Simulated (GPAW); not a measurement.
The system is ZnS (Wurtzite-2H).

```
Zn S
1.0
     3.81100    0.00000    0.00000
    -1.90550    3.30042    0.00000
     0.00000    0.00000    6.23400
Zn S
2 2
Direct
  0.66667 0.33333 0.50000
  0.33333 0.66667 0.00000
  0.66667 0.33333 0.88500
  0.33333 0.66667 0.38500
```

| Item | Value |
| --- | --- |
| Program | GPAW 26.7.0 |
| Task | relaxation of cell and atoms |
| Functional | PBEsol |
| Dispersion | D4 |
| Potentials or basis | PAW data sets generated in the run's folder for this functional |
| Cutoff | 600 eV |
| Basis | pw |
| k mesh | 6 × 6 × 3 |
| Occupations | fermi-dirac, width 0.05 eV |
| Spin | no spin polarisation |

At the start: pressure -2.7 GPa; volume 19.60 Å³/atom.

Q: Where does the relaxation end?

A: Over 11 steps the energy falls by 11.6 meV/atom and the volume is 18.88 Å³/atom (-3.7 %); space group P6_3mc (No. 186, to 0.05 Å).

Step by step:
```csv
step,energy change (eV),largest force (eV/Å),pressure (GPa),volume (Å³)
1,0.0000,0.3113,-2.68,78.41
2,-0.0100,0.2730,-2.47,78.14
3,-0.0397,0.1777,-0.27,75.82
4,-0.0433,0.0291,-0.79,76.29
5,-0.0440,0.0310,-0.65,76.15
6,-0.0458,0.0013,0.09,75.45
7,-0.0458,0.0104,0.09,75.45
8,-0.0459,0.0213,0.07,75.47
9,-0.0460,0.0263,0.04,75.49
10,-0.0462,0.0219,0.01,75.52
11,-0.0462,0.0095,-0.01,75.53
```

Final structure:
```
Zn S
1.0
     3.75891    0.00000    0.00000
    -1.87946    3.25531    0.00000
     0.00000    0.00000    6.17262
Zn S
2 2
Direct
  0.66667 0.33333 0.50540
  0.33333 0.66667 0.00540
  0.66667 0.33333 0.87960
  0.33333 0.66667 0.37960
```

Caveat: the real-space grid changes only in steps as the cell moves.

Timing: the PBEsol+D4 cell relaxation behind this (4 atoms in its input) needed 3.9 min of wall time on one thread of Intel Xeon 6975P-C (Granite Rapids). The host was shared with other jobs, which can slow a run.
